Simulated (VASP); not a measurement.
The system is BaP3.

```
Ba P
1.0
     5.90003   -3.86693    0.00000
     5.90003    3.86693    0.00000
    -1.83110    0.00000    4.42366
Ba P
2 6
Cartesian
  1.4739 0.0000 1.3953
  8.4950 0.0000 3.0283
  4.3934 -1.7848 1.2904
  5.5756 -1.7848 3.1333
  5.5756 1.7848 3.1333
  4.3934 1.7848 1.2904
  4.7896 0.0000 0.1051
  5.1794 0.0000 4.3186
```

The cell comes from a database or a generator and needn't be the stable form of this composition.

| Quantity | Value |
| --- | --- |
| Program | VASP 6.6.1 |
| Task | single point |
| Functional | PBE |
| Potentials or basis | VASP PAW PBE potentials, release 64 (Ba_sv, P) |
| Cutoff | 520 eV |
| k mesh | 4 × 4 × 6 |
| Occupations | fermi-dirac, width 0.05 eV |
| Spin | no spin polarisation |

On this cell: pressure 0.8 GPa; largest force 0.266 eV/Å; band gap on the k mesh 0.61 eV, indirect (least direct gap 0.77 eV).

The same run follows on a disturbed copy (atoms moved at random, drawn with an rms of 0.05 Å):

```
CELL_PARAMETERS angstrom
5.90003 -3.86693 0.00000
5.90003 3.86693 0.00000
-1.83110 0.00000 4.42366
ATOMIC_POSITIONS crystal
Ba 0.16892 0.17846 0.32418
Ba 0.83260 0.82528 0.68737
P 0.63926 0.19021 0.28906
P 0.80328 0.35698 0.69674
P 0.34819 0.81472 0.70188
P 0.18309 0.65286 0.28981
P 0.40949 0.40626 0.01421
P 0.59395 0.59934 0.99080
```

Problem. What changes?

Solution. The energy moves by +7.4 meV/atom; pressure 0.5 GPa; largest force 0.670 eV/Å; band gap on the k mesh 0.59 eV, indirect (least direct gap 0.74 eV).

Forces on the atoms (eV/Å):
```
Ba   0.023 -0.036 -0.155
Ba  -0.018  0.170 -0.024
P   -0.264 -0.379  0.015
P    0.288 -0.222  0.515
P    0.257  0.062  0.445
P   -0.179 -0.253 -0.262
P    0.253  0.618 -0.057
P   -0.360  0.041 -0.478
```

Stress tensor (GPa, compression positive):
```
 0.18  0.00  0.34
 0.00  0.60 -0.33
 0.34 -0.33  0.62
```

Caveats: spin-orbit coupling is left out, which moves the levels of the heavy elements.

A k mesh can miss the band edges.

Of two timed runs behind this (PBE single point; inputs of 8 atoms), the shorter needed 3.1 min of wall time and the longer 4.6 min, on one MPI rank of Intel Xeon Platinum 8488C (Sapphire Rapids). Launch command: `mpirun -np 1 vasp_std > vasp.out`. The hosts were shared with other jobs.
